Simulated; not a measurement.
**SnS: one crystal by all-electron and frozen-core methods**

Aim: solve SnS at one geometry with LAPW, all electrons, frozen-core PAW and datasets made for this crystal, and see where they agree.

The COD cell was measured well above room temperature, so it is larger than a cold one.

Program: an electronic-structure code. Level of theory: DFT PBE, scalar-relativistic. These are calculated values, not measurements.

### Step 1. The system as given

Symmetry: Cmcm, No. 63, orthorhombic system. The conventional cell has a = 4.148 Å, b = 11.480 Å, c = 4.177 Å, α = 90.00°, β = 90.00°, γ = 90.00°. Around Sn (site symmetry m2m) lie 5 S at 2.63 to 2.96 Å. S (site symmetry m2m) has 5 Sn at 2.63 to 2.96 Å as nearest neighbours.

As a file:

```xyz
4
Lattice="2.0740 -5.7400 0.0000 2.0740 5.7400 0.0000 0.0000 0.0000 4.1770" Properties=species:S:1:pos:R:3 pbc="T T T"
Sn    2.0740   -4.3624    1.0442
Sn    2.0740    4.3624    3.1327
S     2.0740   -1.7335    1.0442
S     2.0740    1.7335    3.1327
```

The structure is an experimental refinement, used without relaxation.

Atoms are numbered in the order of the input: Sn1, Sn2, S3, S4.

### Step 2. LAPW, all electrons

Input file input.yaml:

```yaml
crystal:
  lattice:
    - [2.074, -5.74, 0.0]
    - [2.074, 5.74, 0.0]
    - [0.0, 0.0, 4.177]
  atoms:
    - { symbol: Sn, position: [0.88, 0.12, 0.25] }
    - { symbol: Sn, position: [0.12, 0.88, 0.75] }
    - { symbol: S, position: [0.651, 0.349, 0.25] }
    - { symbol: S, position: [0.349, 0.651, 0.75] }
kpoints:
  mp_grid: { grid: [7, 7, 7] }
  band_path:
    path:
      - [0.0, 0.0, 0.0]
      - [-0.5, 0.5, 0.0]
      - [-0.2826387658, 0.7173612342, 0.0]
      - [0.2826387658, 0.2826387658, 0.0]
      - [0.0, 0.0, 0.0]
      - [0.0, 0.0, 0.5]
      - [0.2826387658, 0.2826387658, 0.5]
      - [-0.2826387658, 0.7173612342, 0.5]
      - [-0.5, 0.5, 0.5]
    npoints: 8
scf:
  occupations: { method: fermi_dirac, width: 0.01 }
hamiltonian:
  xc: pbe
  pseudopotentials: { kind: all_electron, lapw: { basis_error: 0.0005 } }
output:
  forces: true
  stress: true
  eigenvalues: true
  populations: true
  dos: { projected: true, de: 0.2, e_range: [-14, 8] }
```

### Step 3. Frozen-core PAW

input.yaml, as its differences from that of step 2:

```diff
@@ -28,3 +28,3 @@
   xc: pbe
-  pseudopotentials: { kind: all_electron, lapw: { basis_error: 0.0005 } }
+  pseudopotentials: { kind: paw }
 output:
@@ -33,3 +33,5 @@
   eigenvalues: true
+  efg: { contact_densities: true }
   populations: true
+  bader: true
   dos: { projected: true, de: 0.2, e_range: [-14, 8] }
```

### Step 4. Datasets made for this crystal

input.yaml, as its differences from that of step 3:

```diff
@@ -28,3 +28,3 @@
   xc: pbe
-  pseudopotentials: { kind: paw }
+  pseudopotentials: { kind: all_electron, datasets: crystal }
 output:
@@ -34,4 +34 @@
   efg: { contact_densities: true }
-  populations: true
-  bader: true
-  dos: { projected: true, de: 0.2, e_range: [-14, 8] }
```

(Steps that only read results are left out.)

What does the calculation give? Wanted: pressure; gap; largest force; Bader charges.

As calculated:

| quantity | value |
| --- | --- |
| pressure | LAPW -1.36, PAW -1.36, crystal datasets -1.36 GPa |
| gap (LAPW) | 0.65 eV, indirect from C0 to Y |
| largest force | LAPW 0.429, PAW 0.427, crystal datasets 0.429 eV/Å |
| Bader charges (PAW) | Sn1 +0.98, S3 -0.98 e |

**Reading.** At this geometry the cell is under tension of 1.4 GPa, so it would shrink if let go. A gap opens: 0.65 eV, indirect from C0 to Y. It is the Kohn-Sham gap of a semilocal functional, which mostly lies below the gap found in experiment. S 3p states make 63 % of the projected weight in the top eV of the valence band. The projection holds only the free atom's occupied shells (Sn 5s, Sn 5p, S 3s, S 3p in this range). The field gradient at Sn1, the largest by crystal datasets, is -15.85 by PAW and -16.01 by crystal datasets (10²¹ V/m²), within 5 %. No spin–orbit coupling: at heavy atoms the gradients can be off by tens of per cent for that reason. PAW lies less than 0.01 GPa from LAPW in pressure and less than 0.01 eV in the gap. The forces differ by at most 2 meV/Å in a component, on a largest force of 0.429 eV/Å. LAPW took about 1.9 times as long as PAW (80 s against 43 s, on a shared host and with the outputs that each input asks for).
